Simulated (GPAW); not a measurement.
# PbO (Litharge) (P4/nmm) in GPAW: a series of runs

The runs below take PbO (Litharge) through dielectric tensor, with PBE.

All numbers are computed with GPAW 26.7.0; they aren't measurements. Logs are shortened: lines on timing, memory, paths and dates and some standing lists are left out, and cuts for length are marked. The log counts tension as positive stress, the text compression.

### Step 1. Starting point

Symmetry: P4/nmm, No. 129, tetragonal system. The conventional cell has a = 3.990 Å, b = 3.990 Å, c = 5.010 Å, α = 90.00°, β = 90.00°, γ = 90.00°. Around Pb (site symmetry 4mm) lie 4 O at 2.33 Å. O (site symmetry -4m2) has 4 Pb at 2.33 Å as nearest neighbours.

### Step 2. Dielectric tensor, PBE

run.py reads:

```python
import numpy as np
from ase import Atoms
from ase.dft.bandgap import bandgap
from ase.io import write
from gpaw import GPAW, PW
from gpaw.response.df import DielectricFunction

atoms = Atoms(['Pb', 'Pb', 'O', 'O'],
              cell=[[3.99, 0.0, 0.0],
                    [0.0, 3.99, 0.0],
                    [0.0, 0.0, 5.01]],
              scaled_positions=[[0.5, 0.0, 0.76],
                                [0.0, 0.5, 0.24],
                                [0.5, 0.5, 0.0],
                                [0.0, 0.0, 0.0]],
              pbc=True)

calc = GPAW(mode=PW(650),
            xc='PBE',
            kpts={'size': (6, 6, 5), 'gamma': True},
            occupations={'name': 'fermi-dirac', 'width': 0.001},
            nbands=33,
            convergence={'density': 1e-06},
            maxiter=150,
            txt='gpaw.txt')
atoms.calc = calc
energy = atoms.get_potential_energy()
calc.write('gs.gpw')
write('result.traj', atoms)
print(f'Energy: {energy:.6f} eV')
print('Fermi level:', round(calc.get_fermi_level(), 4), 'eV')
print(f'Gap: {bandgap(calc)[0]:.4f} eV, direct: {bandgap(calc, direct=True)[0]:.4f} eV')

for size in [(8, 8, 7)]:
    name = 'x'.join(str(n) for n in size)
    dense = calc.fixed_density(kpts={'size': size, 'gamma': True},
                               nbands=66, convergence={'bands': 60, 'eigenstates': 1e-7},
                               update_fermi_level=True, txt=f'dense-{name}.txt')
    dense.write(f'{name}.gpw', mode='all')
    df = DielectricFunction(f'{name}.gpw', frequencies=np.array([0.0]), hilbert=False, eta=0.001,
                            ecut=80, nbands=60, intraband=False, txt=f'df-{name}.txt')
    for xc in ['RPA']:
        for direction in ['x', 'y', 'z', [0, 1, 1], [1, 0, 1], [1, 1, 0]]:
            e0, e = df.get_macroscopic_dielectric_constant(xc=xc, direction=direction)
            print(f'{name} {xc} {direction}: {e0:.4f} without, {e:.4f} with local fields')
```

Potentials or basis: GPAW PAW data sets (gpaw-data 1.2.1), pw.

On the command line:

```console
$ OMP_NUM_THREADS=1 python run.py
```

gpaw.txt:

```text
__  _  _
 | _ |_)|_||  |
 |__||  | ||/\| - 26.7.0

Input parameters:
  mode=PW(ecut=650.0),
  convergence={'density': 1e-06},
  kpts=MonkhorstPack(size=(6, 6, 5), gamma=True),
  maxiter=150,
  nbands=33,
  occupations=Occupations(name='fermi-dirac', width=0.001),
  xc=XC(name='PBE')

Diagonalizing LCAO Hamiltonian
Converting LCAO to pw mode
   .---------.
  /|         |
 * |         |
 | |  Pb     |
 | |         |
 | |         |
 |Pb---------.
 |/    O    /
 O---------*

Atoms  # Å, Bohr magnetons
|   | symbol |        x |        y |        z |    initial magnetic moments |
|---|--------|----------|----------|----------|-----------------------------|
| 0 |     Pb | 1.995000 | 0.000000 | 3.807600 | ( 0.0000,  0.0000,  0.0000) |
| 1 |     Pb | 0.000000 | 1.995000 | 1.202400 | ( 0.0000,  0.0000,  0.0000) |
| 2 |      O | 1.995000 | 1.995000 | 0.000000 | ( 0.0000,  0.0000,  0.0000) |
| 3 |      O | 0.000000 | 0.000000 | 0.000000 | ( 0.0000,  0.0000,  0.0000) |

Unit cell  # Å
| periodic |        x |        y |        z |  lengths |    angles |
|----------|----------|----------|----------|----------|-----------|
|      yes | 3.990000 | 0.000000 | 0.000000 | 3.990000 | 90.000000 |
|      yes | 0.000000 | 3.990000 | 0.000000 | 3.990000 | 90.000000 |
|      yes | 0.000000 | 0.000000 | 5.010000 | 5.010000 | 90.000000 |

Number of symmetries: 8
Symmetry operations  # r_c * U_cc + t_c -> r_c
|   | kind |            matrix            |
|---|------|------------------------------|
| 0 |  E   |  1, 0, 0,  0, 1, 0,  0, 0, 1 |
| 1 |  σ   |  1, 0, 0,  0,-1, 0,  0, 0, 1 |
| 2 |  C2  |  0, 1, 0,  1, 0, 0,  0, 0,-1 |
| 3 |  S4  |  0, 1, 0, -1, 0, 0,  0, 0,-1 |
| 4 |  S4  |  0,-1, 0,  1, 0, 0,  0, 0,-1 |
| 5 |  C2  |  0,-1, 0, -1, 0, 0,  0, 0,-1 |
| 6 |  σ   | -1, 0, 0,  0, 1, 0,  0, 0, 1 |
| 7 |  C2  | -1, 0, 0,  0,-1, 0,  0, 0, 1 |

BZ-sampling:
  Number of BZ points: 180
  Number of IBZ points: 30

  Monkhorst-Pack size: [6, 6, 5]
  Monkhorst-Pack shift: [0.08333333333333333, 0.08333333333333333, 0.0]

K-points  # in reciprocal-cell coordinates
|     |                                coordinates |     weight |
|-----|--------------------------------------------|------------|
|   0 | (  0.00000000,   0.00000000,   0.00000000) | 0.00555556 |
|   1 | (  0.00000000,   0.00000000,   0.20000000) | 0.01111111 |
|   2 | (  0.00000000,   0.00000000,   0.40000000) | 0.01111111 |
|   3 | (  0.16666667,   0.00000000,   0.00000000) | 0.02222222 |
|   4 | (  0.16666667,   0.00000000,   0.20000000) | 0.04444444 |
|   5 | (  0.16666667,   0.00000000,   0.40000000) | 0.04444444 |
|   6 | (  0.16666667,   0.16666667,   0.00000000) | 0.02222222 |
|   7 | (  0.16666667,   0.16666667,   0.20000000) | 0.04444444 |
|   8 | (  0.16666667,   0.16666667,   0.40000000) | 0.04444444 |
|   9 | (  0.33333333,   0.00000000,   0.00000000) | 0.02222222 |
| ... |                                            |            |
|  29 | (  0.50000000,   0.50000000,   0.40000000) | 0.01111111 |

Plane wave coefficients: 3049
Cutoff: 650.0 eV

Spin-components: 1 (collinear spins)
Bands:           33
Projectors:      22
Spin-degeneracy: 2
Datatype:        complex128

Parallelization:
  kpt:    1
  domain: 1
  band:   1

Density:
  Valence electrons: 40.0
  Components: 1
  Grid points: [24 24 30]
  Charge: 0.0  # |e|

Potential:
  Grid points: [24 24 30]

species:
  Pb:
    name:    Lead
    Z:       82.0
    valence: 14
    core:    68
    charge:  0.0  # [|e|]
    compensation charges:
      type: gauss
      rc: 0.38  # [Å]
      lmax: 2
    cutoffs:
      filter: 2.36  # [Å]
      core: 2.43  # [Å]
    projectors
    | kind |    occ | energy [eV] | rcut [Å] |
    |------|--------|-------------|----------|
    |   6s |  2.000 |     -11.969 |    1.259 |
    |   6p |  2.000 |      -3.506 |    1.275 |
    |   5d | 10.000 |     -21.211 |    1.217 |
    |    s |        |      15.243 |    1.259 |
    |    p |        |      23.705 |    1.275 |
    |    d |        |       6.001 |    1.217 |

    Using partial waves for Pb as LCAO basis

  O:
    name:    Oxygen
    Z:       8.0
    valence: 6
    core:    2
    charge:  0.0  # [|e|]
    compensation charges:
      type: gauss
      rc: 0.21  # [Å]
      lmax: 2
    cutoffs:
      filter: 1.17  # [Å]
      core: 0.83  # [Å]
    projectors
    | kind |    occ | energy [eV] | rcut [Å] |
    |------|--------|-------------|----------|
    |   2s |  2.000 |     -23.961 |    0.688 |
    |   2p |  4.000 |      -9.029 |    0.598 |
    |    s |        |       3.251 |    0.688 |
    |    p |        |      18.182 |    0.598 |
    |    d |        |       0.000 |    0.619 |

    Using partial waves for O as LCAO basis

Reference energy: -1138630.631331  # eV

eigensolver:
  PPCG
  Converge bands: occupied
  niter=2

density mixing:
  MSR1-Mixer
  Pratt-step length: 0.05
  Maximum mixing coefficient: 0.75
  Old densities: 10
  SVD Regularization: 0.005
  Good broyden scale: 1.0
  Trust region scale: 1.0
  Backstep threshold: 4.0
  History deletion threshold: 6.0
  Fourier metric: weight=20.0, sigma=0.015

occupation numbers:
  Fermi-Dirac:
    width: 0.0010  # eV

poisson solver:
  ecut: 5200.0  # eV

xc functional:
  name: PBE with 2 nearest neighbor stencil

convergence criteria:
- Maximum integral of absolute [dens]ity change: 1e-06 electrons / valence electron
- Maximum [total energy] change in last 3 cyles: 0.0005 eV / valence electron
- Maximum integral of absolute [eigenst]ate change: 4e-08 eV^2 / valence electron
maximum number of iterations: 150

SCF iterations
|iter     | |      energy | eigst |  dens |
|---------|-|-------------|-------|-------|
|iter:   1| |  -26.453099 | +0.06 |       |
|iter:   2| |  -25.064593 | -1.25 | -0.97 |
|iter:   3| |  -22.383481 | -0.66 | -1.03 |
|iter:   4| |  -22.352462 | -2.64 | -1.51 |
|iter:   5| |  -22.350361 | -2.61 | -1.72 |
|iter:   6| |  -22.350448c| -3.63 | -2.53 |
|iter:   7| |  -22.350656c| -4.81 | -2.98 |
|iter:   8| |  -22.350645c| -5.34 | -3.55 |
|iter:   9| |  -22.350640c| -6.28 | -3.88 |
|iter:  10| |  -22.350640c| -7.47c| -4.40 |
|iter:  11| |  -22.350640c| -7.53c| -4.65 |
|iter:  12| |  -22.350640c| -7.94c| -5.41 |
|iter:  13| |  -22.350640c| -8.43c| -6.25c|

Converged in 13 steps
Energy contributions relative to reference atoms: (reference = -1138630.631331)

Energy contributions:
  Kinetic:          43.270409
  Coulomb:         -42.184800
  Zero:              0.113387
  External:          0.000000
  Xc:              -23.549635
  Entropy:          -0.000000
  Spinorbit:         0.000000
  ----------------------------
  Free energy:     -22.350640
  Extrapolated:    -22.350640

dipole moment: (-27.949535, -27.949535, -28.181837)  # |e|*Ang

Fermi level: 5.676
Eigenvalues  # (at kpt = [0.000, 0.000, 0.000])
| band index |      eig [eV] | occ [0-2] |
|------------|---------------|-----------|
|          0 |       -12.644 |     2.000 |
|        ... |               |           |
|         12 |        -1.460 |     2.000 |
|         13 |        -1.070 |     2.000 |
|         14 |         1.417 |     2.000 |
|         15 |         1.417 |     2.000 |
|         16 |         3.936 |     2.000 |
|         17 |         4.010 |     2.000 |
[... 8 lines left out ...]
|         26 |        13.083 |     0.000 |
|         27 |        13.668 |     0.000 |
|        ... |               |           |
|         32 |        21.727 |     0.000 |

Gap: 1.128 eV
Transition (v -> c):
  (s=0, k=0, n=19, [0.00, 0.00, 0.00]) -> (s=0, k=27, n=20, [0.50, 0.50, 0.00])
Direct/indirect transitions are different
Direct gap: 2.137 eV
Transition at: (s=0, k=27, n=19, [0.50, 0.50, 0.00])
# Writing to gs.gpw (mode='')
```

Wall time 6.3 min (1 thread of Arm Neoverse V1, shared host); peak memory 0.63 GiB.

What came out:

```yaml
Free_energy: -22.3506 eV
Band_gap_on_the_k_mesh: 1.13 eV, indirect (least direct gap 2.14 eV)
Electronic_dielectric_tensor_diagonal: 6.45, 6.45, 5.91
```

Electronic dielectric tensor:
```
6.45 0.00 0.00
0.00 6.45 0.00
0.00 0.00 5.91
```

Caveat: the long-wavelength limit can be off by a per cent or two; spin-orbit coupling is left out, which as a rule narrows the gap of such compounds by several tenths of an eV; an odd mesh through Γ misses points on the zone boundary, where band edges often lie.

### Step 3. Dielectric tensor, PBE

This run uses another cell than the first one, of 20.34 Å³/atom, 1.020 times its volume.

run.py, as its differences from that of step 2:

```diff
@@ -8,5 +8,5 @@
 atoms = Atoms(['Pb', 'Pb', 'O', 'O'],
-              cell=[[3.99, 0.0, 0.0],
-                    [0.0, 3.99, 0.0],
-                    [0.0, 0.0, 5.01]],
+              cell=[[4.0164246111, 0.0, 0.0],
+                    [0.0, 4.0164246111, 0.0],
+                    [0.0, 0.0, 5.0431797749]],
               scaled_positions=[[0.5, 0.0, 0.76],
```

Potentials or basis: GPAW PAW data sets (gpaw-data 1.2.1), pw.

On the command line:

```console
$ OMP_NUM_THREADS=1 python run.py
```

gpaw.txt:

```text
__  _  _
 | _ |_)|_||  |
 |__||  | ||/\| - 26.7.0

Input parameters:
  mode=PW(ecut=650.0),
  convergence={'density': 1e-06},
  kpts=MonkhorstPack(size=(6, 6, 5), gamma=True),
  maxiter=150,
  nbands=33,
  occupations=Occupations(name='fermi-dirac', width=0.001),
  xc=XC(name='PBE')

Diagonalizing LCAO Hamiltonian
Converting LCAO to pw mode
   .---------.
  /|         |
 * |         |
 | |  Pb     |
 | |         |
 | |         |
 |Pb---------.
 |/    O    /
 O---------*

Atoms  # Å, Bohr magnetons
|   | symbol |        x |        y |        z |    initial magnetic moments |
|---|--------|----------|----------|----------|-----------------------------|
| 0 |     Pb | 2.008212 | 0.000000 | 3.832817 | ( 0.0000,  0.0000,  0.0000) |
| 1 |     Pb | 0.000000 | 2.008212 | 1.210363 | ( 0.0000,  0.0000,  0.0000) |
| 2 |      O | 2.008212 | 2.008212 | 0.000000 | ( 0.0000,  0.0000,  0.0000) |
| 3 |      O | 0.000000 | 0.000000 | 0.000000 | ( 0.0000,  0.0000,  0.0000) |

Unit cell  # Å
| periodic |        x |        y |        z |  lengths |    angles |
|----------|----------|----------|----------|----------|-----------|
|      yes | 4.016425 | 0.000000 | 0.000000 | 4.016425 | 90.000000 |
|      yes | 0.000000 | 4.016425 | 0.000000 | 4.016425 | 90.000000 |
|      yes | 0.000000 | 0.000000 | 5.043180 | 5.043180 | 90.000000 |

Number of symmetries: 8
Symmetry operations  # r_c * U_cc + t_c -> r_c
|   | kind |            matrix            |
|---|------|------------------------------|
| 0 |  E   |  1, 0, 0,  0, 1, 0,  0, 0, 1 |
| 1 |  σ   |  1, 0, 0,  0,-1, 0,  0, 0, 1 |
| 2 |  C2  |  0, 1, 0,  1, 0, 0,  0, 0,-1 |
| 3 |  S4  |  0, 1, 0, -1, 0, 0,  0, 0,-1 |
| 4 |  S4  |  0,-1, 0,  1, 0, 0,  0, 0,-1 |
| 5 |  C2  |  0,-1, 0, -1, 0, 0,  0, 0,-1 |
| 6 |  σ   | -1, 0, 0,  0, 1, 0,  0, 0, 1 |
| 7 |  C2  | -1, 0, 0,  0,-1, 0,  0, 0, 1 |

BZ-sampling:
  Number of BZ points: 180
  Number of IBZ points: 30

  Monkhorst-Pack size: [6, 6, 5]
  Monkhorst-Pack shift: [0.08333333333333333, 0.08333333333333333, 0.0]

K-points  # in reciprocal-cell coordinates
|     |                                coordinates |     weight |
|-----|--------------------------------------------|------------|
|   0 | (  0.00000000,   0.00000000,   0.00000000) | 0.00555556 |
|   1 | (  0.00000000,   0.00000000,   0.20000000) | 0.01111111 |
|   2 | (  0.00000000,   0.00000000,   0.40000000) | 0.01111111 |
|   3 | (  0.16666667,   0.00000000,   0.00000000) | 0.02222222 |
|   4 | (  0.16666667,   0.00000000,   0.20000000) | 0.04444444 |
|   5 | (  0.16666667,   0.00000000,   0.40000000) | 0.04444444 |
|   6 | (  0.16666667,   0.16666667,   0.00000000) | 0.02222222 |
|   7 | (  0.16666667,   0.16666667,   0.20000000) | 0.04444444 |
|   8 | (  0.16666667,   0.16666667,   0.40000000) | 0.04444444 |
|   9 | (  0.33333333,   0.00000000,   0.00000000) | 0.02222222 |
| ... |                                            |            |
|  29 | (  0.50000000,   0.50000000,   0.40000000) | 0.01111111 |

Plane wave coefficients: 3097
Cutoff: 650.0 eV

Spin-components: 1 (collinear spins)
Bands:           33
Projectors:      22
Spin-degeneracy: 2
Datatype:        complex128

Parallelization:
  kpt:    1
  domain: 1
  band:   1

Density:
  Valence electrons: 40.0
  Components: 1
  Grid points: [24 24 30]
  Charge: 0.0  # |e|

Potential:
  Grid points: [24 24 30]

species:
  Pb:
    name:    Lead
    Z:       82.0
    valence: 14
    core:    68
    charge:  0.0  # [|e|]
    compensation charges:
      type: gauss
      rc: 0.38  # [Å]
      lmax: 2
    cutoffs:
      filter: 2.36  # [Å]
      core: 2.43  # [Å]
    projectors
    | kind |    occ | energy [eV] | rcut [Å] |
    |------|--------|-------------|----------|
    |   6s |  2.000 |     -11.969 |    1.259 |
    |   6p |  2.000 |      -3.506 |    1.275 |
    |   5d | 10.000 |     -21.211 |    1.217 |
    |    s |        |      15.243 |    1.259 |
    |    p |        |      23.705 |    1.275 |
    |    d |        |       6.001 |    1.217 |

    Using partial waves for Pb as LCAO basis

  O:
    name:    Oxygen
    Z:       8.0
    valence: 6
    core:    2
    charge:  0.0  # [|e|]
    compensation charges:
      type: gauss
      rc: 0.21  # [Å]
      lmax: 2
    cutoffs:
      filter: 1.17  # [Å]
      core: 0.83  # [Å]
    projectors
    | kind |    occ | energy [eV] | rcut [Å] |
    |------|--------|-------------|----------|
    |   2s |  2.000 |     -23.961 |    0.688 |
    |   2p |  4.000 |      -9.029 |    0.598 |
    |    s |        |       3.251 |    0.688 |
    |    p |        |      18.182 |    0.598 |
    |    d |        |       0.000 |    0.619 |

    Using partial waves for O as LCAO basis

Reference energy: -1138630.631331  # eV

eigensolver:
  PPCG
  Converge bands: occupied
  niter=2

density mixing:
  MSR1-Mixer
  Pratt-step length: 0.05
  Maximum mixing coefficient: 0.75
  Old densities: 10
  SVD Regularization: 0.005
  Good broyden scale: 1.0
  Trust region scale: 1.0
  Backstep threshold: 4.0
  History deletion threshold: 6.0
  Fourier metric: weight=20.0, sigma=0.015

occupation numbers:
  Fermi-Dirac:
    width: 0.0010  # eV

poisson solver:
  ecut: 5200.0  # eV

xc functional:
  name: PBE with 2 nearest neighbor stencil

convergence criteria:
- Maximum integral of absolute [dens]ity change: 1e-06 electrons / valence electron
- Maximum [total energy] change in last 3 cyles: 0.0005 eV / valence electron
- Maximum integral of absolute [eigenst]ate change: 4e-08 eV^2 / valence electron
maximum number of iterations: 150

SCF iterations
|iter     | |      energy | eigst |  dens |
|---------|-|-------------|-------|-------|
|iter:   1| |  -26.520964 | +0.05 |       |
|iter:   2| |  -25.103649 | -1.24 | -0.97 |
|iter:   3| |  -22.401508 | -0.65 | -1.03 |
|iter:   4| |  -22.368334 | -2.63 | -1.50 |
|iter:   5| |  -22.365464 | -2.59 | -1.71 |
|iter:   6| |  -22.365360c| -3.58 | -2.53 |
|iter:   7| |  -22.365592c| -4.66 | -2.93 |
|iter:   8| |  -22.365534c| -5.07 | -3.20 |
|iter:   9| |  -22.365527c| -6.23 | -3.69 |
|iter:  10| |  -22.365527c| -7.17 | -4.34 |
|iter:  11| |  -22.365527c| -7.96c| -4.70 |
|iter:  12| |  -22.365527c| -8.58c| -5.67 |
|iter:  13| |  -22.365527c| -9.21c| -6.22c|

Converged in 13 steps
Energy contributions relative to reference atoms: (reference = -1138630.631331)

Energy contributions:
  Kinetic:          40.114899
  Coulomb:         -39.669676
  Zero:              0.122405
  External:          0.000000
  Xc:              -22.933154
  Entropy:          -0.000000
  Spinorbit:         0.000000
  ----------------------------
  Free energy:     -22.365527
  Extrapolated:    -22.365527

dipole moment: (-28.138692, -28.138692, -28.373539)  # |e|*Ang

Fermi level: 5.620
Eigenvalues  # (at kpt = [0.000, 0.000, 0.000])
| band index |      eig [eV] | occ [0-2] |
|------------|---------------|-----------|
|          0 |       -12.698 |     2.000 |
|        ... |               |           |
|         12 |        -1.625 |     2.000 |
|         13 |        -1.276 |     2.000 |
|         14 |         1.316 |     2.000 |
|         15 |         1.316 |     2.000 |
|         16 |         3.777 |     2.000 |
|         17 |         3.861 |     2.000 |
[... 8 lines left out ...]
|         26 |        12.816 |     0.000 |
|         27 |        13.417 |     0.000 |
|        ... |               |           |
|         32 |        21.320 |     0.000 |

Gap: 1.160 eV
Transition (v -> c):
  (s=0, k=0, n=19, [0.00, 0.00, 0.00]) -> (s=0, k=27, n=20, [0.50, 0.50, 0.00])
Direct/indirect transitions are different
Direct gap: 2.077 eV
Transition at: (s=0, k=27, n=19, [0.50, 0.50, 0.00])
# Writing to gs.gpw (mode='')
```

Wall time 6.5 min (1 thread of Arm Neoverse V1, shared host); peak memory 0.63 GiB.

Results:

```
Free energy                             : -22.3655 eV
Band gap on the k mesh                  : 1.16 eV, indirect (least direct gap 2.08 eV)
Electronic dielectric tensor (diagonal) : 6.44, 6.44, 5.87
```

Electronic dielectric tensor:
```
6.44 0.00 0.00
0.00 6.44 0.00
0.00 0.00 5.87
```

Caveat: the long-wavelength limit can be off by a per cent or two; spin-orbit coupling is left out, which as a rule narrows the gap of such compounds by several tenths of an eV; an odd mesh through Γ misses points on the zone boundary, where band edges often lie.

[end of part 1 of 2]
